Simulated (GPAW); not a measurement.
Wanted: an ASE script for a GPAW 26.7.0 run.

| Quantity | Value |
| --- | --- |
| Task | single point |
| Functional | RPBE |
| Potentials or basis | the program's PAW data sets (release 1.2.1) made for this functional |
| Cutoff | 600 eV |
| Basis | pw |
| k mesh | 9 × 9 × 9 |
| Occupations | gaussian, width 0.1 eV |
| Spin | no spin polarisation |
| Maxiter | 150 |

The structure of AlAs lies in AlAs.xyz:

```xyz
2
Lattice="0.0000000000 2.6484560000 2.6484560000 2.6484560000 0.0000000000 2.6484560000 2.6484560000 2.6484560000 0.0000000000" Properties=species:S:1:pos:R:3 pbc="T T T"
As     0.0000000000      0.0000000000      0.0000000000
Al     2.6484560000      2.6484560000      2.6484560000
```

Measurements of this composition are mostly on another form, of space group No. 216.

The input as run:

run.py

```python
from ase.dft.bandgap import bandgap
from ase.io import read, write
from ase.units import GPa
from gpaw import GPAW, PW

atoms = read('AlAs.xyz')

calc = GPAW(mode=PW(600),
            xc='RPBE',
            kpts={'size': (9, 9, 9), 'gamma': True},
            occupations={'name': 'methfessel-paxton', 'order': 0, 'width': 0.1},
            nbands=11,
            convergence={'density': 1e-05, 'energy': 1e-05},
            maxiter=150,
            txt='gpaw.txt')
atoms.calc = calc
energy = atoms.get_potential_energy()
forces = atoms.get_forces()
stress = atoms.get_stress()
calc.write('gs.gpw')
write('result.traj', atoms)
print(f'Energy: {energy:.6f} eV')
print('Forces (eV/A):')
print(forces.round(4))
print('Stress (GPa):', (stress / GPa).round(3))
print('Fermi level:', round(calc.get_fermi_level(), 4), 'eV')
print(f'Gap: {bandgap(calc)[0]:.4f} eV, direct: {bandgap(calc, direct=True)[0]:.4f} eV')
```

Potentials or basis: the program's PAW data sets (release 1.2.1) made for this functional, pw.

Launch:

```console
$ OMP_NUM_THREADS=1 python run.py
```

It gave:

```yaml
Pressure: 2.0 GPa
Band_gap_on_the_k_mesh: none (metal or under the smearing width)
```

Wall time 8.9 s on 1 thread of Arm Neoverse V2 (shared host), peak memory 0.15 GiB.
